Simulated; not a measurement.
**GdBi₂BrO₄: converged, but where?**

System: GdBi₂BrO₄, a measured crystal structure (space group P4/mmm); the cell holds 8 atoms. Source: COD entry 1526516; it may be a high-temperature, high-pressure or metastable form.

All numbers below come from DFT, PBE, PAW, plane waves, scalar-relativistic in a development build ahead of 0.2.0.

```yaml
crystal:
  lattice:
    - [3.8958, 0.0, 0.0]
    - [0.0, 3.8958, 0.0]
    - [0.0, 0.0, 9.172]
  atoms:
    - { symbol: O, position: [0.5, 0.0, 0.847] }
    - { symbol: O, position: [0.0, 0.5, 0.847] }
    - { symbol: O, position: [0.5, 0.0, 0.153] }
    - { symbol: O, position: [0.0, 0.5, 0.153] }
    - { symbol: Br, position: [0.0, 0.0, 0.5] }
    - { symbol: Gd, position: [0.0, 0.0, 0.0], spin: 7.0 }
    - { symbol: Bi, position: [0.5, 0.5, 0.7265] }
    - { symbol: Bi, position: [0.5, 0.5, 0.2735] }
magnetization:
  spin_polarized: true
hamiltonian:
  xc: pbe
  pseudopotentials: { kind: paw }
basis:
  ecutwfc: 420
kpoints:
  mp_grid: { grid: [5, 5, 2] }
scf:
  occupations: { method: gaussian, width: 0.05 }
  lower_state_search: "off"
output:
  forces: true
  stress: true
```

Wall time and machine: 27 s on 2 threads of x86-64 server CPU (shared host), peak memory 0.55 GiB.

The end of the output:

```
SCF converged after 18 iterations
Magnetization: 7.0000 μB (43.0000 up, 36.0000 down)
Absolute magnetization: 7.0010 μB (∫|ρ↑−ρ↓|, with the PAW one-centre terms)
Spin contamination: 0.0065 ħ² per cell (⟨S²⟩ above its minimum at these occupations)
Per-site moments (μB) at R_I (Å): [(0.0055, 0.9238), (0.0055, 0.9238), (0.0055, 0.9238), (0.0055, 0.9238), (0.0011, 1.4232), (6.8262, 0.9903), (0.0009, 0.9238), (0.0009, 0.9238)]
Free energy (F): -39183.903701 eV
Harris-Foulkes:  -39183.903701 eV  (|F-HF|=1.81e-8)
Internal energy: -39183.903701 eV  (E = F + TS)
E sigma→0 (E₀):  -39183.903701 eV
Fermi energy:    10.041816 eV
--- Forces (eV/Å), atoms counted from 1 ---
  atom   1  O      0.00000000     0.00000000    -0.01224833
  atom   2  O      0.00000000     0.00000000    -0.01224833
  atom   3  O      0.00000000     0.00000000     0.01224833
  atom   4  O      0.00000000     0.00000000     0.01224833
  atom   5  Br    -0.00000000    -0.00000000     0.00000000
  atom   6  Gd     0.00000000     0.00000000     0.00000000
  atom   7  Bi    -0.00000000     0.00000000    -0.16779548
  atom   8  Bi     0.00000000     0.00000000     0.16779548
--- Stress (GPa, compression-positive) ---
        3.847687       0.000000       0.000000
        0.000000       3.847687       0.000000
        0.000000       0.000000       3.399222
  P = ⅓ Tr σ = 3.6982 GPa (36.982 kbar)
```

Gaps of semilocal functionals run low against measured ones. With one magnetic atom in the cell its copies can only be parallel; orders in a larger cell may lie lower.

Site moments are taken inside atomic spheres and don't add up to the total.

**Question.** The run converged. Is this the lowest state of the cell, and if not, what lies lower and how is it reached?

**Answer.** As far as the runs go, yes: it is the lowest of 2 states reached by 10 converged runs, and the next lies 1005 meV/atom higher (non-magnetic (no spin polarisation), no gap on the k-mesh). That doesn't prove a ground state. Only collinear orders within this cell were tried; the true ground state may need a larger cell.
